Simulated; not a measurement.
# ¹²³Sb NMR of the central transition in KSnSb

Cell: a refined structure from the COD, ions relaxed with PBE at fixed cell.

```
K Sn Sb
1.0
     4.35000    0.00000    0.00000
    -2.17500    3.76721    0.00000
     0.00000    0.00000   13.14100
K Sn Sb
2 2 2
Direct
  0.33333 0.66667 0.70169
  0.66667 0.33333 0.20169
  0.00000 0.00000 0.00172
  0.00000 0.00000 0.50172
  0.33333 0.66667 0.39069
  0.66667 0.33333 0.89069
```

Atoms are numbered from 1 in the order listed; like atoms form one site, named after its first atom.

All values are calculated (DFT, PBE, plane waves and PAW, scalar-relativistic, 420 eV cutoff, Γ-centred 7×7×2 k-points, Fermi–Dirac smearing 0.02 eV), not measured.

¹²³Sb has I = 7/2 and Q = -692.0 mb (Pyykkö 2018); at 28.2 T its Larmor frequency is ν₀ = 156.6 MHz (from the bare nuclear moment; shielding lowers the observed one by a per cent or two). Only the quadrupole interaction is simulated: positions count from each site's isotropic chemical shift, and shift anisotropy, dipolar and J coupling are left out.

**Question.** Give C_Q, η, the quadrupolar product P_Q = |C_Q|(1 + η²/3)^½, the second-order isotropic shift and the breadth of the pattern (static powder) for each Sb site.

**Answer.** 

| site | first shell | C_Q (MHz) | η | P_Q (MHz) | δ_QIS (ppm) | breadth (kHz) |
| --- | --- | --- | --- | --- | --- | --- |
| Sb | 3 Sn at 2.90 Å | 178 | 0.00 | 178 | -3279 | 2674 |

δ_QIS = −(ν_Q²/30ν₀²)[I(I+1) − 3/4](1 + η²/3) × 10⁶ ppm with ν_Q = 3|C_Q|/[2I(2I−1)]; it falls as 1/B₀² in ppm, and the breadth as 1/B₀ in kHz.

An axis of threefold or higher order runs through Sb, so V_zz lies along it and η is zero.

Without spin–orbit coupling (the program notes it for Sb and Sn) the gradients can shift by some per cent, and by up to a factor of two, as the program warns. With these PAW files V_zz is typically within 2 to 3 % of all-electron values, but misses above 10 % occur on Sb. With a gap of 0.5 eV on this mesh, the gradients can still move by some per cent as the k-mesh gets denser.

Time and hardware: the run behind this (6 atoms in its input) took 11 s of wall time on one thread of AMD EPYC 9R45 (Zen 5), with a peak memory of 0.61 GiB. Launch command: `dft run input.yaml --threads 1 --pin off --max-ram 3072MiB --backend cpu --events-out ev --progress --plain --runs-dir out`. The host was shared with other jobs. The program was a development build.
